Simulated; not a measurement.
Debugging a convergence test of the plane-wave cutoff of SiC, space group F-43m (the DFT code, driven from Python).

The cells in order, each with its output:

```python
import dft as az
import matplotlib.pyplot as plt
```

```python
structure = (
    az.Lattice.of((0.0, 2.179, 2.179), (2.179, 0.0, 2.179), (2.179, 2.179, 0.0))
    .atom('Si', (0.0, 0.0, 0.0))
    .atom('C', (0.25, 0.25, 0.25))
)
```

```python
job = structure.calculation().functional('pbe').kpoints(8).occupations('fixed').stress()
```

```python
rows = []
for value in [250, 300, 350, 400, 450, 500]:
    summary = job.basis(value).run().report
    rows.append((value, summary['energy_ev'] / len(summary['lattice']['sites']), summary['n_iterations'], sum(summary['stress_gpa'][i][i] for i in range(3)) / 3, summary['n_pw']))
```

    DeckWarning: basis.ecutwfc = 250 eV is below the records' recommended 420 eV, and the density's cutoff is lower with it unless basis.ecutrho_ratio is high enough to keep the records' density cutoff: compare with a run at a higher cutoff
    Traceback (most recent call last):
      File "<cell 4>", line 4, in <module>
        rows.append((value, summary['energy_ev'] / len(summary['lattice']['sites']), summary['n_iterations'], sum(summary['stress_gpa'][i][i] for i in range(3)) / 3, summary['n_pw']))
                            ~~~~~~~^^^^^^^^^^^^^
    KeyError: 'energy_ev'

Find the fault and give the corrected session.

The fault: the report has no such key (the free energy stands under free_energy_ev). The correction:

```diff
--- before
+++ after
@@
     summary = job.basis(value).run().report
-    rows.append((value, summary['energy_ev'] / len(summary['lattice']['sites']), summary['n_iterations'], sum(summary['stress_gpa'][i][i] for i in range(3)) / 3, summary['n_pw']))
+    rows.append((value, summary['free_energy_ev'] / len(summary['lattice']['sites']), summary['n_iterations'], sum(summary['stress_gpa'][i][i] for i in range(3)) / 3, summary['n_pw']))
```

Run as a notebook:

(earlier cells as before)

**Cell 4**
```python
rows = []
for value in [250, 300, 350, 400, 450, 500]:
    summary = job.basis(value).run().report
    rows.append((value, summary['free_energy_ev'] / len(summary['lattice']['sites']), summary['n_iterations'], sum(summary['stress_gpa'][i][i] for i in range(3)) / 3, summary['n_pw']))
```
Output:
```text
DeckWarning: basis.ecutwfc = 250 eV is below the records' recommended 420 eV, and the density's cutoff is lower with it unless basis.ecutrho_ratio is high enough to keep the records' density cutoff: compare with a run at a higher cutoff
DeckWarning: basis.ecutwfc = 300 eV is below the records' recommended 420 eV, and the density's cutoff is lower with it unless basis.ecutrho_ratio is high enough to keep the records' density cutoff: compare with a run at a higher cutoff
DeckWarning: basis.ecutwfc = 350 eV is below the records' recommended 420 eV, and the density's cutoff is lower with it unless basis.ecutrho_ratio is high enough to keep the records' density cutoff: compare with a run at a higher cutoff
DeckWarning: basis.ecutwfc = 400 eV is below the records' recommended 420 eV, and the density's cutoff is lower with it unless basis.ecutrho_ratio is high enough to keep the records' density cutoff: compare with a run at a higher cutoff
```

**Cell 5**
```python
print(' cutoff (eV)   F/atom (eV)    iterations       P (GPa)   plane waves')
for row in rows:
    print(f'{str(row[0]):>12s}  {row[1]:12.5f}  {row[2]:12d}  {row[3]:12.3f}  {row[4]:12d}')
```
Output:
```text
 cutoff (eV)   F/atom (eV)    iterations       P (GPa)   plane waves
         250    -443.31492             6         4.766           169
         300    -443.50809             6         3.469           259
         350    -443.56163             6         3.181           331
         400    -443.57600             6         3.251           339
         450    -443.57912             6         3.279           459
         500    -443.57939             6         3.277           531
```

**Cell 6**
```python
# differences from the last row
for row in rows[:-1]:
    shift = 1000 * (row[1] - rows[-1][1])
    print(f'{row[0]}: {shift:+.2f} meV/atom' + ('  (within 2 meV)' if abs(shift) < 2 else ''))
plt.figure(figsize=(4.5, 3))
plt.plot([str(row[0]) for row in rows], [1000 * (row[1] - rows[-1][1]) for row in rows], 'o-')
plt.xlabel('cutoff (eV)')
plt.ylabel('F - F(last) (meV/atom)')
plt.tight_layout()
plt.savefig('ecut.png', dpi=100)
```
Output:
```text
250: +264.47 meV/atom
300: +71.30 meV/atom
350: +17.76 meV/atom
400: +3.39 meV/atom
450: +0.27 meV/atom  (within 2 meV)
```

Pressure is positive in compression. The starting cell is as deposited in a crystallographic database; the results hold for this polymorph, which needn't be the stable one. Warnings are shown shortened and without file and line. Shifts are counted from the last row, which is itself no proven limit. Run time: 4 s on 1 thread of Intel(R) Xeon(R) Processor @ 2.30GHz, on a shared host, peak memory 0.49 GiB.
